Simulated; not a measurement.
# TiS2: response to strain

TiS2 is deformed so: equal xx and yy strain of +2 %. What stress and forces result, by LAPW, PAW and all-electron datasets made for the crystal?

Method: DFT LDA, scalar-relativistic.

## 1. Starting point

The structure is trigonal, space group P-3m1 (No. 164). Conventional cell: a = 3.412 Å, b = 3.412 Å, c = 5.695 Å, α = 90.00°, β = 90.00°, γ = 120.00°. Ti (site symmetry -3m) has 6 S at 2.43 Å as nearest neighbours. Around S (site symmetry 3m) lie 3 Ti at 2.43 Å.

Coordinates:

```
Ti S
1.0
     3.41200    0.00000    0.00000
    -1.70600    2.95488    0.00000
     0.00000    0.00000    5.69500
Ti S
1 2
Direct
  0.00000 0.00000 0.00000
  0.33333 0.66667 0.25000
  0.66667 0.33333 0.75000
```

Atoms are numbered in the order of the input: Ti1, S2, S3.

## 2. After the deformation

Space group P-3m1 before, P-3m1 after.

## 3. All-electron LAPW

File input.yaml:

```yaml
crystal:
  lattice:
    - [3.480240584, 0.0, 0.0]
    - [-1.740120292, 3.0139767571, 0.0]
    - [0.0, 0.0, 5.695]
  atoms:
    - { symbol: Ti, position: [0.0, 0.0, 0.0] }
    - { symbol: S, position: [0.3333333333, 0.6666666667, 0.25] }
    - { symbol: S, position: [0.6666666667, 0.3333333333, 0.75] }
kpoints:
  mp_grid: { grid: [12, 12, 7] }
  band_path:
    path:
      - [0.0, 0.0, 0.0]
      - [0.5, 0.0, 0.0]
      - [0.3333333333, 0.3333333333, 0.0]
      - [0.0, 0.0, 0.0]
      - [0.0, 0.0, 0.5]
      - [0.5, 0.0, 0.5]
      - [0.3333333333, 0.3333333333, 0.5]
      - [0.0, 0.0, 0.5]
      - [0.5, 0.0, 0.5]
    npoints: 5
scf:
  occupations: { method: fermi_dirac, width: 0.05 }
hamiltonian:
  xc: lda
  pseudopotentials: { kind: all_electron, lapw: { basis_error: 0.001 } }
output:
  forces: true
  stress: true
  eigenvalues: true
```

Command:

```console
$ dft run input.yaml --threads 1 --pin off --max-ram 4096MiB --backend cpu --events-out ev --progress --plain --runs-dir out
```

What it wrote, cut to the lines that bear on the results:

```text
LAPW: plane waves up to 7.997 Å⁻¹, error target 1.0e-3 eV per atom; small_component_spin mean_spin; S in spheres of 1.105 Å, 14 of its electrons in bands, Dirac shells []; Ti in spheres of 1.358 Å, 12 of its electrons in bands, Dirac shells []
[...]
Pseudopotentials: kind: all_electron
Pseudopotential: Ti, LAPW, valence charge 12, Koelling and Harmon's equation, gaussian nucleus
Pseudopotential: S, LAPW, valence charge 14, Koelling and Harmon's equation, gaussian nucleus
Functional definition: SPW92
[...]
Crystal: 3 atoms, lattice volume = 59.737 Å³
Basis set: ecut = 243.6596727922672 eV, 537 PW (Γ), exchange–correlation at level 2
Bands: 24, of which v1, the nominal top of the filled ones, is band 20 counted from 1 (19 counted from 0)
Symmetry: 12 space group operations
Space group: P-3m1 (ITA 164), of the structure as read, at distance tolerance 3.9e-5 Å
k-points: 112 of 1008
[...]
SCF iter   1: F=—  HF=-44849.314801 eV  |F-HF|=—  |Δ(HF+E_count)|=         —  Δρ=4.80e-2  dr2=1.82e0  ethr=4.56e-3  ⟨swp⟩=2.0  Hψ=19391  notcnv=0
[...]
the basis was enlarged: its passes take 3.2 MiB over the memory plan, 1 of 1 planned eigensolver slots
[...]
SCF iter   9: F=-44848.433939 eV  HF=-44848.433939 eV  |F-HF|=1.48e-8  |Δ(HF+E_count)|=   6.16e-8  Δρ=2.17e-6  dr2=5.90e-9  ethr=6.02e-10  ⟨swp⟩=2.0  Hψ=7671  notcnv=0
[...]
NSCF: frozen V_eff on 41 k-points
SCF converged after 9 iterations
Free energy (F): -44848.433939 eV
[...]
E sigma→0 (E₀):  -44848.431939 eV
Entropy (-TS):   -0.003999 eV (-1.333 meV/atom)
Fermi energy:    7.723491 eV
[...]
--- Forces (eV/Å), atoms counted from 1 ---
  atom   1  Ti     0.00000000     0.00000000     0.00000000
  atom   2  S     -0.00000000     0.00000000    -0.73080769
  atom   3  S      0.00000000    -0.00000000     0.73080769
[...]
--- Stress (GPa, compression-positive) ---
      -10.363994       0.000000      -0.000000
        0.000000     -10.363994      -0.000000
       -0.000000      -0.000000      -7.435421
  P = ⅓ Tr σ = -9.3878 GPa (-93.878 kbar)
--- Band table (eV; the first three rows and the last of 112) ---
  k-point 0: bands = ["-196.3659", "-196.3659", "-142.0667", "-142.0667", "-142.0667", "-142.0667", "-142.0605", "-142.0605", "-49.4024", "-25.9297", "-25.8964", "-25.8964", "-5.7451", "-4.1000", "2.5931", "5.0022", "5.0022", "7.7449", "7.7449", "7.8111", "8.1271", "8.1271", "8.5852", "11.0142"]
[...]
```

Wall time 26 s (1 thread of Intel Xeon Platinum 8488C (Sapphire Rapids), shared host); peak memory 0.57 GiB.

In short: pressure -9.39 GPa; no gap; largest force 0.731 eV/Å.

## 4. PAW on the default files

File input.yaml:

```yaml
crystal:
  lattice:
    - [3.480240584, 0.0, 0.0]
    - [-1.740120292, 3.0139767571, 0.0]
    - [0.0, 0.0, 5.695]
  atoms:
    - { symbol: Ti, position: [0.0, 0.0, 0.0] }
    - { symbol: S, position: [0.3333333333, 0.6666666667, 0.25] }
    - { symbol: S, position: [0.6666666667, 0.3333333333, 0.75] }
kpoints:
  mp_grid: { grid: [12, 12, 7] }
scf:
  occupations: { method: fermi_dirac, width: 0.05 }
hamiltonian:
  xc: lda
  pseudopotentials: { kind: paw }
output:
  forces: true
  stress: true
  eigenvalues: true
  efg: { contact_densities: true }
  write_density: true
  write_potential: true
  elf: true
  volumetric_format: npy
```

Command:

```console
$ dft run input.yaml --threads 1 --pin off --max-ram 4096MiB --backend cpu --events-out ev --progress --plain --runs-dir out
```

What it wrote:

```text
Engine: dft
Pseudopotentials: kind: paw
Pseudopotential: Ti, paw, valence charge 12, recommended cutoff 420 eV (normal)
Pseudopotential: S, paw, valence charge 6, recommended cutoff 420 eV (normal)
[... 1 set-up line as earlier in the session ...]
  exchange = slater_x
  correlation = pw_c
Crystal: 3 atoms, lattice volume = 59.737 Å³
Basis set: ecut = 420 eV, 1141 PW (Γ)
Bands: 16, of which v1, the nominal top of the filled ones, is band 12 counted from 1 (11 counted from 0)
[... 2 set-up lines as earlier in the session ...]
k-points: 112 of 1008
Non-local potential: Ti, projectors of the file, l = 0: 3, l = 1: 2, l = 2: 3, l = 3: 1
Non-local potential: S, projectors of the file, l = 0: 2, l = 1: 2, l = 2: 2
PAW form: soft (Blöchl's): semilocal exchange-correlation on the pseudo side does not see the compensation charge
PAW frozen core: Ti, regenerated for the run's functional, and the local potential with it (the file was generated under x = pbe(κ = 0.804, μ = 0.2195149727645171), c = pbe(β = 0.06672455060314922))
PAW frozen core: S, regenerated for the run's functional, and the local potential with it (the file was generated under x = pbe(κ = 0.804, μ = 0.2195149727645171), c = pbe(β = 0.06672455060314922))
PAW one-centre angular grid: Ti, 590 points (default); XC on 64 Gauss nodes
PAW one-centre angular grid: S, 110 points (default); XC on 64 Gauss nodes
Initial density: superposition of atomic densities (neutral atoms: chi_scale 0, normalization atom), corrected by the library's trained network
Initial wavefunctions: pseudopotential atomic-orbital guess
Functional: x = slater, c = lda
SCF iter   1: F=—  HF=-4193.289440 eV  |F-HF|=—  |Δ(HF+E_count)|=         —  Δρ=7.01e-3  dr2=4.76e-2  ethr=1.77e-3  ⟨swp⟩=5.0  Hψ=9589  notcnv=0
preconditioner: auto → Kerker (q_TF=auto, 2.344 Å⁻¹)  [metal: Δε(μ)=0.046 eV  Ē_g=6.644 eV  σ=0.050 eV  W_gap=0.23  n_scr=10 (ndim 8)  ℏωp=19.2 eV  f_vac=0.009  D(μ)=0.55/eV (n_scr^D=2)]
SCF iter   2: F=—  HF=-4193.285281 eV  |F-HF|=—  |Δ(HF+E_count)|=   4.16e-3  Δρ=4.32e-3  dr2=1.83e-2  ethr=1.98e-4  ⟨swp⟩=1.1  Hψ=2697  notcnv=0
SCF iter   3: F=—  HF=-4193.282989 eV  |F-HF|=—  |Δ(HF+E_count)|=   2.29e-3  Δρ=3.17e-4  dr2=6.65e-5  ethr=7.64e-5  ⟨swp⟩=1.9  Hψ=2029  notcnv=0
SCF iter   4: F=—  HF=-4193.282990 eV  |F-HF|=—  |Δ(HF+E_count)|=   9.92e-7  Δρ=1.05e-4  dr2=1.15e-5  ethr=2.77e-7  ⟨swp⟩=2.0  Hψ=2674  notcnv=0
SCF iter   5: F=—  HF=-4193.282990 eV  |F-HF|=—  |Δ(HF+E_count)|=   6.03e-7  Δρ=3.43e-5  dr2=3.09e-6  ethr=4.81e-8  ⟨swp⟩=2.7  Hψ=2664  notcnv=0
SCF iter   6: F=-4193.282990 eV  HF=-4193.282990 eV  |F-HF|=4.62e-8  |Δ(HF+E_count)|=   2.44e-7  Δρ=8.15e-6  dr2=8.98e-8  ethr=4.17e-10  ⟨swp⟩=6.6  Hψ=11146  notcnv=0
SCF 1 converged in 6 iterations: F = -4193.282990 eV  dr2 = 8.98e-8
SCF converged after 6 iterations
Free energy (F): -4193.282990 eV
Harris-Foulkes:  -4193.282990 eV  (|F-HF|=4.62e-8)
Internal energy: -4193.278986 eV  (E = F + TS)
E sigma→0 (E₀):  -4193.280988 eV
Entropy (-TS):   -0.004004 eV (-1.335 meV/atom)
Fermi energy:    7.031129 eV
--- Per-component energies (eV) ---
  E_band       = -228.914678
  E_kinetic    = 482.081854
  E_local      = -1582.288951  (includes V_loc(G=0)·N_el)
  E_nonlocal   = 68.533491
  E_hartree    = 639.458764
  E_xc         = -288.445167
  E_vxc        = -296.141465  (∫ρ·V_xc dr)
  E_paw        = -2134.880156  (= ΣΔE_a)
  E_vpaw       = -180.022432  (= ΣTr[D̂ρ^β])
  E_aug_tail   = 0.000105  (compensation charges beyond the density's cutoff)
  E_ewald      = -1378.371273
  E_core_change = 0.632345  (= ΣΔE_core)
  E_smearing   = -0.004004  (= −TS)
  E_closure    = -0.000000  (closes the sum)
  Σ components = -4193.282990   (vs F -4193.282990, Δ=0.00e0)
--- Forces (eV/Å), atoms counted from 1 ---
  atom   1  Ti     0.00000000    -0.00000000     0.00000000
  atom   2  S     -0.00000000    -0.00000000    -0.73286241
  atom   3  S      0.00000000     0.00000000     0.73286241
  max |Σ_I F_I| component: 5.30e-31 eV/Å
--- Stress (GPa, compression-positive) ---
      -10.384052      -0.000000       0.000000
       -0.000000     -10.384052       0.000000
        0.000000       0.000000      -7.458677
  P = ⅓ Tr σ = -9.4089 GPa (-94.089 kbar)
--- PAW observables at the nuclei: V_zz in 10²¹ V/m², potentials from the cell's mean, atoms counted from 1 ---
  atom   1  Ti V_zz =    -1.825818   η = 0.0000   by run symmetry: allowed
            electrostatic potential = -2524.193226 V   contact ρ = 56420.148369 e/Å³
  atom   2  S  V_zz =    -0.903085   η = 0.0000   by run symmetry: allowed
            electrostatic potential = -1633.386100 V   contact ρ = 19606.796313 e/Å³
  atom   3  S  V_zz =    -0.903085   η = 0.0000   by run symmetry: allowed
            electrostatic potential = -1633.386100 V   contact ρ = 19606.796313 e/Å³
--- Band table (eV; the first three rows and the last of 112) ---
  k-point 0: bands = ["-50.1053", "-26.6280", "-26.5955", "-26.5955", "-6.4396", "-4.7936", "1.9016", "4.3099", "4.3099", "7.0524", "7.0524", "7.1190", "7.4337", "7.4337", "7.8921", "10.3206"]
  k-point 1: bands = ["-50.1053", "-26.6280", "-26.5955", "-26.5955", "-6.3893", "-4.8857", "2.0951", "4.3187", "4.3187", "6.6269", "7.0163", "7.0163", "7.4307", "7.4307", "8.1084", "10.3773"]
  k-point 2: bands = ["-50.1053", "-26.6281", "-26.5955", "-26.5955", "-6.2519", "-5.1129", "2.6175", "4.3390", "4.3390", "5.7382", "6.9383", "6.9383", "7.4228", "7.4228", "8.3090", "10.5049"]
  k-point 111: bands = ["-50.0947", "-26.6687", "-26.6687", "-26.6051", "-4.6785", "-4.6785", "2.8219", "2.8219", "3.3121", "4.1817", "4.9619", "4.9619", "8.0110", "8.3676", "8.3676", "10.4656"]
```

Run time: 5.8 s. Hardware: 1 thread of Intel Xeon Platinum 8488C (Sapphire Rapids), shared host; peak memory 0.48 GiB.

In short: pressure -9.41 GPa; no gap; largest force 0.733 eV/Å; Vzz Ti1 -1.83 (η = 0.00), S2 -0.90 (η = 0.00) (10²¹ V/m²).

Density in a lattice plane of the grid's cell (edges 3.48 and 5.70 Å, at 0.000 of the third edge), which holds Ti.

Values in e/Å³, 12 rows by 8 columns:
```
 5.73  2.94  0.44  0.22  0.22  0.22  0.44  2.94
 0.42  0.31  0.26  0.34  0.38  0.34  0.26  0.31
 0.09  0.12  0.22  0.37  0.46  0.37  0.22  0.12
 0.05  0.07  0.13  0.24  0.31  0.24  0.13  0.07
 0.02  0.03  0.06  0.10  0.12  0.10  0.06  0.03
 0.01  0.02  0.03  0.05  0.07  0.05  0.03  0.02
 0.02  0.03  0.06  0.10  0.12  0.10  0.06  0.03
 0.05  0.07  0.13  0.24  0.31  0.24  0.13  0.07
 0.09  0.12  0.22  0.37  0.46  0.37  0.22  0.12
 0.42  0.31  0.26  0.34  0.38  0.34  0.26  0.31
 5.73  2.94  0.44  0.22  0.22  0.22  0.44  2.94
10.09  6.52  0.78  0.17  0.15  0.17  0.78  6.52
```
Columns run along the first of these edges and rows up along the second, over one cell in 8 and 12 even steps from the bottom left corner. Atoms in the plane (fractional): Ti at (0.00, 0.00).

ELF in the same plane.

Ten even steps from '0' (0.00) to '9' (0.79):
```
35741234321475
77622467642267
32224789874222
00147999997410
01258999998521
01257999997521
00136889886310
00013566653100
00001112111000
00000000000000
00001112111000
00013566653100
00136889886310
01257999997521
01258999998521
00147999997410
32224789874222
77622467642267
35741234321475
02751122211572
```
Columns run along the first of these edges and rows up along the second, over one cell in 14 and 20 even steps from the bottom left corner. Atoms in the plane (fractional): Ti at (0.00, 0.00).

Both are smooth fields of the valence electrons: close to the nuclei they are not physical.

Outside the cores ELF peaks at 0.92 beside S, off the lines to its neighbours, 0.9 Å from S.

## 5. All-electron PAW on datasets made for the crystal

Edit input.yaml of step 4 so:

```diff
@@ -15,3 +15,3 @@
   xc: lda
-  pseudopotentials: { kind: paw }
+  pseudopotentials: { kind: all_electron, datasets: crystal }
 output:
@@ -21,5 +21 @@
   efg: { contact_densities: true }
-  write_density: true
-  write_potential: true
-  elf: true
-  volumetric_format: npy
```

Command:

```console
$ dft run input.yaml --threads 1 --pin off --max-ram 4096MiB --backend cpu --events-out ev --progress --plain --runs-dir out
```

What it wrote:

```text
hamiltonian.pseudopotentials.datasets: crystal makes datasets for this crystal and solves the spheres of its atoms anew in each pass: cutoff 280.0 eV, the density's 1120.0 eV; for an error of 0.50 meV an atom under PBE, 1.5 meV for the cell; an energy difference from a run of another recipe may be off by several times the error for the cell, under r2SCAN by more, where some 0.1 meV an atom stays at smaller errors; S in spheres of 1.159 Å, 6 of its electrons in bands; Ti in spheres of 1.296 Å, 4 of its electrons in bands, 8 on its site; only band paths and densities of states list, in semicore columns, the levels of the semicore shells that are solved separately: 3s of Ti, 3p of Ti
[... 2 set-up lines as earlier in the session ...]
Pseudopotential: Ti, paw, valence charge 12, recommended cutoff 280 eV (normal), Koelling and Harmon's equation, gaussian nucleus
Pseudopotential: S, paw, valence charge 6, recommended cutoff 280 eV (normal), Koelling and Harmon's equation, gaussian nucleus
[... 3 set-up lines as earlier in the session ...]
Crystal: 3 atoms, lattice volume = 59.737 Å³
Basis set: ecut = 280 eV, 627 PW (Γ)
Bands: 12, of which v1, the nominal top of the filled ones, is band 8 counted from 1 (7 counted from 0)
[... 2 set-up lines as earlier in the session ...]
k-points: 112 of 1008
Non-local potential: Ti, projectors of the file, l = 0: 1, l = 1: 1, l = 2: 2
Non-local potential: S, projectors of the file, l = 0: 1, l = 1: 1, l = 2: 2
[... 1 set-up line as earlier in the session ...]
PAW one-centre angular grid: Ti, 590 points (default); XC on its mesh's 1931 points in the sphere
PAW one-centre angular grid: S, 110 points (default); XC on its mesh's 1931 points in the sphere
Initial density: superposition of atomic densities (neutral atoms: chi_scale 0, normalization atom)
[... 2 set-up lines as earlier in the session ...]
iter 1 solved again at ethr=2.42e-2 eV; its pass at ethr=1.00e-1 eV (dr2=3.87e0 eV) is discarded
SCF iter   1: F=—  HF=-44849.377423 eV  |F-HF|=—  |Δ(HF+E_count)|=         —  Δρ=7.40e-2  dr2=4.20e0  ethr=2.42e-2  ⟨swp⟩=2.0  Hψ=7489  notcnv=0
preconditioner: auto → none  [insulator: Δε(μ)=0.885 eV  Ē_g=7.657 eV  σ=0.050 eV  W_gap=1.00  n_scr=8 (ndim 8)  ℏωp=19.2 eV  f_vac=0.000  D(μ)=0.00/eV (n_scr^D=0)  ε∞_Penn≈7.3]
SCF iter   2: F=—  HF=-44850.841334 eV  |F-HF|=—  |Δ(HF+E_count)|=    1.46e0  Δρ=1.75e-1  dr2=3.47e1  ethr=2.42e-2  ⟨swp⟩=4.1  Hψ=4619  notcnv=0  recentre
SCF iter   3: F=—  HF=-44848.927704 eV  |F-HF|=—  |Δ(HF+E_count)|=    1.91e0  Δρ=5.80e-2  dr2=2.86e0  ethr=2.42e-2  ⟨swp⟩=4.0  Hψ=4098  notcnv=0
SCF iter   4: F=—  HF=-44848.470487 eV  |F-HF|=—  |Δ(HF+E_count)|=   4.57e-1  Δρ=2.51e-2  dr2=5.64e-1  ethr=1.79e-2  ⟨swp⟩=2.0  Hψ=2689  notcnv=0
SCF iter   5: F=—  HF=-44848.524909 eV  |F-HF|=—  |Δ(HF+E_count)|=   5.44e-2  Δρ=2.84e-2  dr2=8.54e-1  ethr=3.53e-3  ⟨swp⟩=4.0  Hψ=3835  notcnv=0  defer=1
SCF iter   6: F=—  HF=-44848.455121 eV  |F-HF|=—  |Δ(HF+E_count)|=   6.98e-2  Δρ=1.55e-2  dr2=2.46e-1  ethr=3.53e-3  ⟨swp⟩=2.0  Hψ=2689  notcnv=0
iter 7 solved again at ethr=9.18e-5 eV; its pass at ethr=1.54e-3 eV (dr2=1.47e-2 eV) is discarded
SCF iter   7: F=—  HF=-44848.436456 eV  |F-HF|=—  |Δ(HF+E_count)|=   1.87e-2  Δρ=4.03e-3  dr2=1.46e-2  ethr=9.18e-5  ⟨swp⟩=2.4  Hψ=6303  notcnv=0  defer=1
SCF iter   8: F=—  HF=-44848.435029 eV  |F-HF|=—  |Δ(HF+E_count)|=   1.43e-3  Δρ=1.89e-3  dr2=3.51e-3  ethr=9.15e-5  ⟨swp⟩=2.1  Hψ=2693  notcnv=0  defer=4
SCF iter   9: F=—  HF=-44848.434746 eV  |F-HF|=—  |Δ(HF+E_count)|=   2.83e-4  Δρ=1.49e-4  dr2=1.25e-5  ethr=2.19e-5  ⟨swp⟩=3.0  Hψ=3289  notcnv=0  defer=4
SCF iter  10: F=—  HF=-44848.434760 eV  |F-HF|=—  |Δ(HF+E_count)|=   1.34e-5  Δρ=1.42e-4  dr2=2.35e-5  ethr=7.79e-8  ⟨swp⟩=4.8  Hψ=3827  notcnv=0  defer=1
SCF iter  11: F=—  HF=-44848.434758 eV  |F-HF|=—  |Δ(HF+E_count)|=   1.90e-6  Δρ=9.73e-5  dr2=1.02e-5  ethr=7.79e-8  ⟨swp⟩=2.0  Hψ=2299  notcnv=0  defer=1
SCF iter  12: F=—  HF=-44848.434757 eV  |F-HF|=—  |Δ(HF+E_count)|=   1.12e-6  Δρ=2.04e-5  dr2=5.41e-7  ethr=6.38e-8  ⟨swp⟩=2.1  Hψ=2297  notcnv=0  defer=1
SCF iter  13: F=-44848.434757 eV  HF=-44848.434757 eV  |F-HF|=1.09e-8  |Δ(HF+E_count)|=   1.12e-7  Δρ=5.15e-6  dr2=1.52e-8  ethr=3.38e-9  ⟨swp⟩=4.0  Hψ=2970  notcnv=0  defer=1
SCF 1 converged in 13 iterations: F = -44848.434754 eV  dr2 = 1.52e-8
  Residual-converged pass: ⟨swp⟩=4.7  Hψ=4101  notcnv=0  max |occ|·‖R‖ = 6.4e-6 eV (tolerance 6.5e-6 eV)  dr2=1.83e-8  dr2_onsite=8.88e-9  max |Δocc| = 8.7e-9
SCF converged after 13 iterations
Free energy (F): -44848.434754 eV
Harris-Foulkes:  -44848.434754 eV  (|F-HF|=1.09e-8)
Internal energy: -44848.430754 eV  (E = F + TS)
E sigma→0 (E₀):  -44848.432754 eV
Entropy (-TS):   -0.004000 eV (-1.333 meV/atom)
Past the cutoff: the bands carry plane waves up to 1.75 times it, of which those up to 1.5 times it add -0.000189 eV an atom, each by itself; the spheres take 0.000080 eV an atom off the energy for waves past 1.75 times it
By the cutoff:   a pressure is off by up to 0.005 GPa (1.2 times the spheres' own share and the shells' term, over an atom's volume, and 0.004 GPa: a bound that held against runs at twice the plane waves)
Past the cutoffs: a stress includes 0.0009 GPa for waves and charges beyond them, in addition to the slope of what the spheres take
In the spheres:  the bands' charges fall short by 3.2e-7 e at most (sound up to 1e-3), those of shells solved beside the bands by 2.8e-6 e (sound up to 5e-4)
Fermi energy:    7.723449 eV
--- Per-component energies (eV) ---
  The terms above E_closure are by the made datasets' own strengths, without shells solved beside the bands.
--- Forces (eV/Å), atoms counted from 1 ---
  atom   1  Ti     0.00000000    -0.00000000     0.00000000
  atom   2  S     -0.00000000    -0.00000000    -0.73067346
  atom   3  S      0.00000000     0.00000000     0.73067346
  max |Σ_I F_I| component: 1.29e-31 eV/Å
--- Stress (GPa, compression-positive) ---
      -10.365635       0.000000      -0.000000
        0.000000     -10.365635       0.000000
       -0.000000      -0.000000      -7.436261
  P = ⅓ Tr σ = -9.3892 GPa (-93.892 kbar)
  It holds what live shells' own plane waves past their cutoff add
--- PAW observables at the nuclei: V_zz in 10²¹ V/m², potentials from the cell's mean, atoms counted from 1 ---
  atom   1  Ti V_zz =    -1.812092   η = 0.0000   by run symmetry: allowed
            electrostatic potential = -2521.101328 V   contact ρ = 56466.722229 e/Å³
  atom   2  S  V_zz =    -0.905220   η = 0.0000   by run symmetry: allowed
            electrostatic potential = -1630.132562 V   contact ρ = 19624.570375 e/Å³
  atom   3  S  V_zz =    -0.905220   η = 0.0000   by run symmetry: allowed
            electrostatic potential = -1630.132562 V   contact ρ = 19624.570375 e/Å³
--- Band table (eV; the first three rows and the last of 112) ---
  k-point 0: bands = ["-5.7450", "-4.0999", "2.5931", "5.0022", "5.0022", "7.7449", "7.7449", "7.8111", "8.1271", "8.1271", "8.5851"]
  k-point 1: bands = ["-5.6948", "-4.1920", "2.7866", "5.0111", "5.0111", "7.3193", "7.7088", "7.7088", "8.1240", "8.1240", "8.8010"]
  k-point 2: bands = ["-5.5573", "-4.4193", "3.3089", "5.0314", "5.0314", "6.4309", "7.6308", "7.6308", "8.1161", "8.1161", "9.0014"]
  k-point 111: bands = ["-3.9849", "-3.9849", "3.5144", "3.5144", "4.0048", "4.8746", "5.6532", "5.6532", "8.7046", "9.0615", "9.0615"]
```

Wall time 17 s (1 thread of Intel Xeon Platinum 8488C (Sapphire Rapids), shared host); peak memory 0.74 GiB.

This run gives: pressure -9.39 GPa; no gap; largest force 0.731 eV/Å; Vzz Ti1 -1.81 (η = 0.00), S2 -0.91 (η = 0.00) (10²¹ V/m²).

## 6. Side by side

Stress (GPa, compression positive):

```
          method      xx      yy     zz    yz    xz    xy
            LAPW  -10.36  -10.36  -7.44  0.00  0.00  0.00
             PAW  -10.38  -10.38  -7.46  0.00  0.00  0.00
crystal datasets  -10.37  -10.37  -7.44  0.00  0.00  0.00
```

Forces (eV/Å):

```csv
atom,LAPW x,LAPW y,LAPW z,PAW x,PAW y,PAW z,crystal datasets x,crystal datasets y,crystal datasets z
Ti1,0.000,0.000,0.000,0.000,0.000,0.000,0.000,0.000,0.000
S2,0.000,0.000,-0.731,0.000,0.000,-0.733,0.000,0.000,-0.731
S3,0.000,0.000,0.731,0.000,0.000,0.733,0.000,0.000,0.731
```

| method | pressure (GPa) | largest force (eV/Å) | Vzz Ti1 (10²¹ V/m²) | Vzz S2 (10²¹ V/m²) | SCF cycles, all passes |
| --- | --- | --- | --- | --- | --- |
| LAPW | -9.39 | 0.731 | – | – | 9 |
| PAW | -9.41 | 0.733 | -1.83 | -0.90 | 6 |
| crystal datasets | -9.39 | 0.731 | -1.81 | -0.91 | 13 |

## 7. Summary of results

| quantity | value |
| --- | --- |
| pressure | LAPW -9.39, PAW -9.41, crystal datasets -9.39 GPa |
| largest shear or deviatoric stress (LAPW) | 1.95 GPa |

The largest part of the stress beyond the pressure is 1.95 GPa in size, in the zz component; the atoms are carried along and not relaxed. No run of the undeformed cell stands beside it, so the pressure holds what the given cell had before the change. PAW: stress within 0.02 GPa of LAPW, forces within 2 meV/Å. Crystal datasets: stress within 0.01 GPa of LAPW, forces within 1 meV/Å.
